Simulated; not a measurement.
**Equation of state of RbH**

```
Rb H
1.0
     0.00000    3.00408    3.00408
     3.00408    0.00000    3.00408
     3.00408    3.00408    0.00000
Rb H
1 1
Direct
  0.50000 0.50000 0.50000
  0.00000 0.00000 0.00000
```

Structure from Materials Project entry mp-24721 (possibly hypothetical), not relaxed further.

Levels of theory: DFT, r2SCAN, all-electron LAPW, scalar-relativistic; DFT, r2SCAN, PAW with the program's default frozen-core files, scalar-relativistic.

For LAPW: a Γ-centred 8×8×8 k mesh, Fermi–Dirac smearing of 0.03 eV, basis error target 0.25 meV/atom, no spin polarisation. PAW takes a cutoff of 500 eV at this cell (files made with PBE, cores remade for this functional). The runs share mesh, smearing and spin set-up. Plane-wave (PAW) pressures include the program's estimate of the Pulay term.

The cell above is scaled evenly, with fractional coordinates and shape held.

| V/V(cell) | V (Å³/atom) | P, LAPW (GPa) | P, PAW (GPa) | gap on the k mesh, LAPW (eV) | free energy over the lowest listed, PAW (meV/atom) |
| --- | --- | --- | --- | --- | --- |
| 0.9405 | 25.497 | ? | ? | ? | ? |
| 0.9700 | 26.297 | 0.36 | 0.37 | 3.31 | 0.8 |
| 1.0000 | 27.110 | -0.02 | -0.02 | 3.32 | 0.0 |
| 1.0300 | 27.924 | -0.36 | -0.36 | 3.33 | 1.0 |
| 1.0600 | 28.737 | -0.65 | -0.65 | 3.34 | 3.5 |

Q: Fill in the row V/V(cell) = 0.9405.

A: P, LAPW (GPa) = 0.80, P, PAW (GPa) = 0.81, gap on the k mesh, LAPW (eV) = 3.29, free energy over the lowest listed, PAW (meV/atom) = 3.7.

Q: What do Birch–Murnaghan fits to the pressures give?

A: LAPW: V0 = 27.06 Å³/atom, B0 = 12 GPa, B0′ = 3.9; PAW: V0 = 27.06 Å³/atom, B0 = 12 GPa, B0′ = 3.8.

PAW's V0 lies 0.02 % from the all-electron value and its B0 0.1 %. Symmetry fixes shape and coordinates here, so this is the relaxed modulus.

Time and hardware: 10 timed runs behind this (inputs of 2 atoms) took 4 to 11 s of wall time each (median 8.1 s), on one thread (processor not recorded). The program was a development build.
